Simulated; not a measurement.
# Stiffness of YbSb from strained cells

```yaml
crystal:
  lattice:
    - [0.00000, 2.96100, 2.96100]
    - [2.96100, 0.00000, 2.96100]
    - [2.96100, 2.96100, 0.00000]
  atoms:
    - { symbol: Yb, position: [0.00000, 0.00000, 0.00000] }
    - { symbol: Sb, position: [0.50000, 0.50000, 0.50000] }
```

Atom numbers follow the list: Yb1, Sb2.

The cell comes from COD entry 9008773, which wasn't checked; take it as a given geometry.

Semilocal functionals without a Hubbard term describe localised f shells poorly; where the shell is localised, the real material differs.

Spin–orbit coupling is left out, though it moves levels of the heavy atoms by tenths of an eV or more.

The calculation used DFT, PBE, all-electron LAPW, scalar-relativistic.

Sampling and basis: a Γ-centred 11×11×11 k mesh, Fermi–Dirac smearing of 0.05 eV, basis error target 0.5 meV/atom, no spin polarisation.

The unstrained cell is at 9.33 GPa. Large strains and very small stresses are left out. Each strain is applied once, with fractional coordinates held (clamped ions), and σ below is the change of stress, positive in tension. One finite strain gives stress–strain coefficients at this pressure with an error of the order of the strain times third-order constants, a few per cent for each per cent of strain. In a metal the k mesh adds noise of tens of per cent to soft shears.

Estimate the stiffness probed by this change, and the stress that it gives: z strained by -3 % at fixed volume.

σzz − σxx = -9.11 GPa and εzz − εxx = -0.0453, so C11 − C12 = (σzz − σxx)/(εzz − εxx) = 201 GPa.

Time and hardware: of two timed runs behind this (inputs of 2 atoms), the shorter took 48 s of wall time and the longer 92 s, on one thread (processor not recorded). The program was a development build.
